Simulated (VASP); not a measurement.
TlBi2:

```
Bi Tl
1.0
     5.70866    0.00000    0.00000
    -2.85433    4.94385    0.00000
     0.00000    0.00000    3.39376
Bi Tl
2 1
Cartesian
  0.0000 3.2959 1.6969
  2.8543 1.6479 1.6969
  0.0000 0.0000 0.0000
```

The cell is a database's computed one.

* Program: VASP 6.6.1
* Task: relaxation of cell and atoms
* Functional: RPBE
* Potentials or basis: VASP PAW PBE potentials, release 64 (Bi_d, Tl_d)
* Cutoff: 600 eV
* k mesh: 6 × 6 × 8
* Occupations: fermi-dirac, width 0.05 eV
* Spin: no spin polarisation

At the start: pressure 2.3 GPa; volume 31.93 Å³/atom.

Q: Where does the relaxation end?

A: Over 7 steps the energy falls by 13.1 meV/atom and the volume is 33.86 Å³/atom (+6.1 %); space group P6/mmm (No. 191, to 0.05 Å).

Step by step:
| step | energy change (eV) | largest force (eV/Å) | pressure (GPa) | volume (Å³) |
| --- | --- | --- | --- | --- |
| 1 | 0.0000 | 0.0000 | 2.32 | 95.78 |
| 2 | -0.0383 | 0.0000 | -0.31 | 102.33 |
| 3 | -0.0391 | 0.0000 | 0.01 | 101.44 |
| 4 | -0.0390 | 0.0000 | -0.04 | 101.56 |
| 5 | -0.0393 | 0.0000 | -0.02 | 101.57 |
| 6 | -0.0393 | 0.0000 | -0.03 | 101.59 |
| 7 | -0.0393 | 0.0000 | -0.04 | 101.59 |

Final structure:
```xyz
3
Lattice="5.8344 0.0000 0.0000 -2.9172 5.0528 0.0000 0.0000 0.0000 3.4459" Properties=species:S:1:pos:R:3 pbc="T T T"
Bi    0.0000    3.3685    1.7229
Bi    2.9172    1.6843    1.7229
Tl    0.0000    0.0000    0.0000
```

Caveat: the PAW data sets were made with another functional, which shifts forces and pressure a little.

The RPBE cell relaxation behind this (3 atoms in its input) took 4.4 min (wall time) on one MPI rank of Intel Xeon Platinum 8488C (Sapphire Rapids). Command: `mpirun -np 1 vasp_std > vasp.out`. The host was shared with other jobs, which can slow a run.
